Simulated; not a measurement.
# TiPd (Pm-3m): notebook, part 2 of 2

Earlier steps stand in the parts before.

## Step 4: Elastic constants, PBE

Input file input.yaml:

```yaml
crystal:
  lattice:
    - [3.18, 0.0, 0.0]
    - [0.0, 3.18, 0.0]
    - [0.0, 0.0, 3.18]
  atoms:
    - { symbol: Pd, position: [0.0, 0.0, 0.0] }
    - { symbol: Ti, position: [0.5, 0.5, 0.5] }
kpoints:
  mp_grid: { grid: [6, 6, 6] }
scf:
  occupations: { method: fermi_dirac, width: 0.05 }
hamiltonian:
  xc: pbe
  pseudopotentials: { kind: all_electron, lapw: { basis_error: 0.001 } }
output:
  forces: true
  stress: true
elastic:
  mode: relaxed_ion
  stencil: two_point
```

Potentials or basis: all-electron LAPW, scalar-relativistic.

The run is started by

```bash
> dft run input.yaml --threads 1 --pin off --max-ram 3072MiB --backend cpu --events-out ev --progress --plain --runs-dir out
```

The program printed:

```text
Warning: RAYON_NUM_THREADS=1 ignored (pool sized by the plan → 1); use --threads N
LAPW: plane waves up to 8.409 Å⁻¹, error target 1.0e-3 eV per atom; small_component_spin mean_spin; Ti in spheres of 1.302 Å, 12 of its electrons in bands, Dirac shells []; Pd in spheres of 1.369 Å, 28 of its electrons in bands, Dirac shells [] (how accurate: hamiltonian.pseudopotentials.lapw.basis_error, Limitations)
Engine: dft, aarch64-unknown-linux-gnu
Pseudopotentials: kind: all_electron
Pseudopotential: Pd, LAPW, valence charge 28, lapw/all_electron/scalar/gaussian/Pd, Koelling and Harmon's equation, gaussian nucleus
Pseudopotential: Ti, LAPW, valence charge 12, lapw/all_electron/scalar/gaussian/Ti, Koelling and Harmon's equation, gaussian nucleus
Functional definition: PBE
  parameter kappa = 0.804
  parameter beta = 0.06672455060314922
  exchange = pbe_x(kappa = kappa, mu = beta*pi^2/3)
  correlation = pbe_c(beta = beta)
Crystal: 2 atoms, lattice volume = 32.157 Å³
Basis set: ecut = 269.4380993877894 eV, 341 PW (Γ), exchange–correlation at level 2
Bands: 24, of which v1, the nominal top of the filled ones, is band 20 counted from 1 (19 counted from 0)
Symmetry: 48 space group operations
Space group: Pm-3m (ITA 221), of the structure as read, at distance tolerance 3.2e-5 Å
k-points: 20 of 216
Non-local potential: Pd, projectors of the file, none
Non-local potential: Ti, projectors of the file, none
Initial density: superposition of atomic densities (chi_scale 0.1, normalization cell, long waves kept (reshape's long-wave potential 0.00 eV rms))
Initial wavefunctions: plane waves of lowest kinetic energy (no species holds an atomic orbital)
Functional: x = pbe(κ = 0.804, μ = 0.2195149727645171), c = pbe(β = 0.06672455060314922)
iter 1 solved again at ethr=5.07e-2 eV; its pass at ethr=1.00e-1 eV (dr2=2.03e1 eV) is discarded
SCF iter   1: F=—  HF=-160545.695629 eV  |F-HF|=—  |Δ(HF+E_count)|=         —  Δρ=1.86e-1  dr2=2.03e1  ethr=5.07e-2  ⟨swp⟩=2.0  Hψ=3118  notcnv=0
preconditioner: auto → Kerker (q_TF=auto, 2.829 Å⁻¹)  [metal: Δε(μ)=0.020 eV  Ē_g=3.787 eV  σ=0.050 eV  W_gap=0.10  n_scr=18 (ndim 8)  ℏωp=24.5 eV  f_vac=0.000  D(μ)=5.60/eV (n_scr^D=92)]
SCF iter   2: F=—  HF=-160561.334037 eV  |F-HF|=—  |Δ(HF+E_count)|=    1.56e1  Δρ=1.53e-1  dr2=1.38e1  ethr=5.07e-2  ⟨swp⟩=3.0  Hψ=1453  notcnv=0
SCF iter   3: F=—  HF=-160544.855302 eV  |F-HF|=—  |Δ(HF+E_count)|=    1.65e1  Δρ=9.21e-2  dr2=5.10e0  ethr=3.46e-2  ⟨swp⟩=2.2  Hψ=1425  notcnv=0
iter 4 solved again at ethr=6.31e-4 eV; its pass at ethr=1.27e-2 eV (dr2=2.52e-1 eV) is discarded
SCF iter   4: F=—  HF=-160541.144737 eV  |F-HF|=—  |Δ(HF+E_count)|=    3.71e0  Δρ=2.01e-2  dr2=2.52e-1  ethr=6.31e-4  ⟨swp⟩=2.0  Hψ=2491  notcnv=0
SCF iter   5: F=—  HF=-160540.978089 eV  |F-HF|=—  |Δ(HF+E_count)|=   1.67e-1  Δρ=1.18e-2  dr2=7.75e-2  ethr=6.31e-4  ⟨swp⟩=2.1  Hψ=1438  notcnv=0
SCF iter   6: F=—  HF=-160540.960395 eV  |F-HF|=—  |Δ(HF+E_count)|=   1.77e-2  Δρ=4.60e-3  dr2=1.28e-2  ethr=1.94e-4  ⟨swp⟩=2.0  Hψ=1458  notcnv=0
SCF iter   7: F=—  HF=-160540.959412 eV  |F-HF|=—  |Δ(HF+E_count)|=   9.82e-4  Δρ=3.34e-3  dr2=7.09e-3  ethr=3.20e-5  ⟨swp⟩=2.0  Hψ=1463  notcnv=0
SCF iter   8: F=—  HF=-160540.957599 eV  |F-HF|=—  |Δ(HF+E_count)|=   1.81e-3  Δρ=1.04e-3  dr2=7.13e-4  ethr=1.77e-5  ⟨swp⟩=2.0  Hψ=1461  notcnv=0
SCF iter   9: F=—  HF=-160540.957563 eV  |F-HF|=—  |Δ(HF+E_count)|=   3.67e-5  Δρ=8.68e-4  dr2=4.89e-4  ethr=1.78e-6  ⟨swp⟩=2.0  Hψ=1463  notcnv=0
SCF iter  10: F=—  HF=-160540.957412 eV  |F-HF|=—  |Δ(HF+E_count)|=   1.51e-4  Δρ=1.13e-4  dr2=5.42e-6  ethr=1.22e-6  ⟨swp⟩=2.0  Hψ=1462  notcnv=0
SCF iter  11: F=—  HF=-160540.957410 eV  |F-HF|=—  |Δ(HF+E_count)|=   1.26e-6  Δρ=3.48e-5  dr2=3.13e-7  ethr=1.36e-8  ⟨swp⟩=2.1  Hψ=1464  notcnv=0
[... 72 lines left out ...]
SCF iter   8: F=—  HF=-160540.957390 eV  |F-HF|=—  |Δ(HF+E_count)|=  5.82e-11  Δρ=1.62e-7  dr2=4.15e-12  ethr=5.12e-12 (applied; sched 1.00e-12)  ⟨swp⟩=2.0  Hψ=3800  notcnv=0
SCF iter   9: F=—  HF=-160540.957390 eV  |F-HF|=—  |Δ(HF+E_count)|=  1.16e-10  Δρ=3.66e-8  dr2=1.96e-13  ethr=5.12e-12 (applied; sched 1.00e-12)  ⟨swp⟩=2.0  Hψ=3800  notcnv=0
SCF iter  10: F=-160540.957390 eV  HF=-160540.957390 eV  |F-HF|=2.04e-10  |Δ(HF+E_count)|=    0.00e0  Δρ=6.04e-9  dr2=1.26e-14  ethr=5.12e-12 (applied; sched 1.00e-12)  ⟨swp⟩=2.0  Hψ=3800  notcnv=0
SCF 5 converged in 10 iterations: F = -160540.957390 eV  dr2 = 1.26e-14
SCF converged after 17 iterations
Free energy (F): -160540.957410 eV
Harris-Foulkes:  -160540.957410 eV  (|F-HF|=0.00e0)
Internal energy: -160540.921966 eV  (E = F + TS)
E sigma→0 (E₀):  -160540.939688 eV
Entropy (-TS):   -0.035444 eV (-17.722 meV/atom)
Fermi energy:    18.019614 eV
--- Per-component energies (eV) ---
  E_band       = -3374.550453
  E_kinetic    = 166754.726146
  E_xc         = -5070.256855
  E_electrostatic = -322225.391258  (all electrons and nuclei)
  E_smearing   = -0.035444  (= −TS)
  E_closure    = 0.000000  (closes the sum)
  E_atoms      = -160529.583135  (free atoms, spherical and without spin; not in F)
  Σ components = -160540.957410   (vs F -160540.957410, Δ=0.00e0)
  Basis errors (estimates in eV, not in F): energy 2.2e-4 per atom: plane waves 1.9e-4 (1.0e-4 summed), levels above the bands 1.7e-21, relativity 3.6e-8, radial functions 3.0e-5, core shells 5.2e-7; eigenvalues (radial functions only) 9.3e-7; not estimated: angular momenta, meshes, grids; target (lapw.basis_error) 1.0e-3; muffin-tin radii Ti 1.302 Å, Pd 1.369 Å
--- Forces (eV/Å), atoms counted from 1 ---
  atom   1  Pd    -0.00000000     0.00000000     0.00000000
  atom   2  Ti    -0.00000000    -0.00000000     0.00000000
  max |Σ_I F_I| component: 8.41e-30 eV/Å
--- Stress (GPa, compression-positive) ---
       -0.906292       0.000000       0.000000
        0.000000      -0.906292       0.000000
        0.000000       0.000000      -0.906292
  P = ⅓ Tr σ = -0.9063 GPa (-9.063 kbar)
--- Band table (eV; the first three rows and the last of 20) ---
  k-point 0: bands = ["-307.4871", "-307.4871", "-307.4871", "-307.4787", "-307.4787", "-67.1774", "-39.5216", "-32.8743", "-32.8743", "-32.8743", "-15.6852", "-15.6852", "-15.6852", "10.6575", "12.8433", "12.8433", "14.9271", "14.9271", "14.9271", "18.4132", "18.4132", "20.0867", "20.0867", "20.0867"]
  k-point 1: bands = ["-307.4871", "-307.4871", "-307.4871", "-307.4787", "-307.4787", "-67.1768", "-39.5188", "-32.8839", "-32.8732", "-32.8732", "-15.7257", "-15.6833", "-15.6833", "11.1469", "13.0212", "13.1198", "14.8462", "14.8462", "15.0142", "18.1325", "18.4955", "19.5235", "19.5235", "19.9468"]
  k-point 2: bands = ["-307.4871", "-307.4871", "-307.4871", "-307.4787", "-307.4787", "-67.1757", "-39.5132", "-32.9031", "-32.8712", "-32.8712", "-15.8060", "-15.6795", "-15.6795", "12.3624", "13.4451", "13.8034", "14.6928", "14.6928", "15.2031", "17.5028", "18.2618", "18.6871", "18.6871", "19.6533"]
  k-point 19: bands = ["-307.4871", "-307.4871", "-307.4871", "-307.4787", "-307.4787", "-67.1705", "-39.4813", "-32.9091", "-32.9091", "-32.9091", "-15.8119", "-15.8119", "-15.8119", "13.5832", "13.5832", "13.5832", "16.0327", "16.0327", "16.3011", "16.3011", "16.3011", "20.2956", "20.2956", "24.7177"]
--- Elastic constants: 2 strain directions × 2 members + reference (group order 48) ---
  dense FFT box of the reference and of every strained cell: 18×18×18
  strains applied: 11, 23; error gains: componentwise 1.00 (the most a stress slope's error grows in a printed constant), spectral 1.73 (1 for all six strains in a standard setting)
  C = ∂σ_k/∂η_j (tension-positive GPa; Voigt order 11 22 33 23 13 12):
       104.435    168.925    168.925     -0.000     -0.000     -0.000
       168.925    104.435    168.925     -0.000     -0.000     -0.000
       168.925    168.925    104.435     -0.000     -0.000     -0.000
        -0.000      0.000      0.000     50.336     -0.000     -0.000
        -0.000     -0.000      0.000      0.000     50.336     -0.000
        -0.000      0.000     -0.000      0.000      0.000     50.336
  reference stress σ⁰ (GPa):      0.906      0.906      0.906      0.000      0.000      0.000
  no Pulay correction (none for the plane-wave cutoff is built on LAPW): the batch's stresses and constants are at fixed plane waves
  C* (energy form; C + prestress term) asymmetry max|C*_kj − C*_jk| = 5.684e-14 GPa — a small one proves nothing (zero by symmetry where the batch's group is 432, −43m or m−3m); a large one is finite-difference/SCF noise where every solve meets its electron count
  moduli (Voigt/Reuss/Hill, GPa): K = 147.43/147.43/147.43   G = 17.30/-2062.10/-1022.40   E = 2338.46   ν = -2.144
  mechanically stable: NO (min eigenvalue of sym C = -64.49 GPa)
  where every solve meets its electron count the energy-path curvature estimates C_jj along a normal strain and C_jj − ¼(σ⁰_aa + σ⁰_bb) along a shear (ab), closely only under elastic.basis: deformed
  strain η (Voigt 11):  stress-route row diagonal C_11 = 104.43 GPa, energy-path curvature d²(F+E_count)/dδ²/Ω₀ = 104.40 GPa
         δ    σ_11 (GPa)             F (eV)   n_scf  n_hpsi   n_pw
    -2.000e-3       0.6920     -160540.9577316      11   40368    341   relax 0 steps, max|allowed force component| 3.06e-30 eV/Å
     2.000e-3       1.1097     -160540.9570055      12   43148    341   relax 0 steps, max|allowed force component| 3.94e-31 eV/Å
  strain η (Voigt 23):  stress-route row diagonal C_44 = 50.34 GPa, energy-path curvature d²(F+E_count)/dδ²/Ω₀ = 49.88 GPa
         δ    σ_23 (GPa)             F (eV)   n_scf  n_hpsi   n_pw
    -2.000e-3      -0.1007     -160540.9573904      10   48958    341   relax 0 steps, max|allowed force component| 0.00e0 eV/Å
     2.000e-3       0.1007     -160540.9573904      10   48969    341   relax 0 steps, max|allowed force component| 3.94e-31 eV/Å
```

elastic.tsv:

```text
# convention: tension-positive GPa; Voigt order 11 22 33 23 13 12; engineering shear strains; stresses and constants hold the Pulay correction, whose part of sigma0, of c and of each member's stress the lines and columns named pulay_correction_..._gpa give (of c_energy it is that of c and, on the columns of strains 1 to 3, that of sigma0; of a layer's constants it is that of c in the plane, times a tenth of its plane spacing in ang); where a line pulay_correction_withheld stands none holds it
[... 15 lines left out ...]
6	-1.6522476719e-29	5.1948456964e-30	-5.2548692412e-46	3.1021669330e-31	1.9118579804e-63	5.0335536316e1	-1.6522476719e-29	5.1948456964e-30	-5.2548692412e-46	3.1021669330e-31	1.9118579804e-63	5.0335536316e1	nan	nan	nan	nan	nan	nan
```

elastic_members.tsv:

```text
# convention: tension-positive GPa; Voigt order 11 22 33 23 13 12; engineering shear strains; stresses and constants hold the Pulay correction, whose part of sigma0, of c and of each member's stress the lines and columns named pulay_correction_..._gpa give (of c_energy it is that of c and, on the columns of strains 1 to 3, that of sigma0; of a layer's constants it is that of c in the plane, times a tenth of its plane spacing in ang); where a line pulay_correction_withheld stands none holds it
[... 11 lines left out ...]
3	2.0000000000e-3	9.0580686249e-1	9.0587482715e-1	9.0587482715e-1	1.0067212790e-1	6.9483335492e-16	8.6854169364e-17	-1.6054095739e5	-1.6054093967e5	10	48969	341	0	3.9443045261e-31	0.0000000000e0	nan	nan	nan	nan	nan	nan	nan	0.0000000000e0
```

Run time: 63 s. Hardware: 1 thread of Arm Neoverse V1, shared host; peak memory 0.37 GiB.

What came out:

| Quantity | Value |
| --- | --- |
| Free energy | -160540.9574 eV |
| Pressure | -0.9 GPa |
| Band gap on the k mesh | none (metal or under the smearing width) |
| Elastic constants C11, C12, C44 | 104, 169, 50 GPa |
| Voigt bulk modulus | 147 GPa |

Elastic tensor in Voigt notation (GPa, in the Cartesian axes of the cell as first typed):
```
104 169 169   0   0   0
169 104 169   0   0   0
169 169 104   0   0   0
  0   0   0  50   0   0
  0   0   0   0  50   0
  0   0   0   0   0  50
```

Caveat: the k mesh is thin for a metal, which can move the energy by tens of meV per atom; a metal's response needs a denser mesh; the elastic tensor has a negative eigenvalue, so either the cell is unstable as it stands or the mesh is too thin.

## Step 5: Summary

| task | level | k mesh | cutoff (eV) | gap on the mesh (eV) | pressure (GPa) |
| --- | --- | --- | --- | --- | --- |
| band structure | BLYP | 8 × 8 × 8 | 253 | - | 5.7 |
| phonons | PBE | 6 × 6 × 6 | 269 | none | - |
| elastic constants | PBE | 6 × 6 × 6 | 269 | none | -0.9 |

Alike in all rows: potentials or basis all-electron LAPW, scalar-relativistic; no spin polarisation; cell as given; smearing fermi-dirac 0.05 eV; basis error allowed 0.001 eV/atom.

Caveats: the k mesh is thin for a metal, which can move the energy by tens of meV per atom (some runs); a metal's response needs a denser mesh (some runs); the elastic tensor has a negative eigenvalue, so either the cell is unstable as it stands or the mesh is too thin (some runs).

Compare energies only between runs with the same functional and basis.
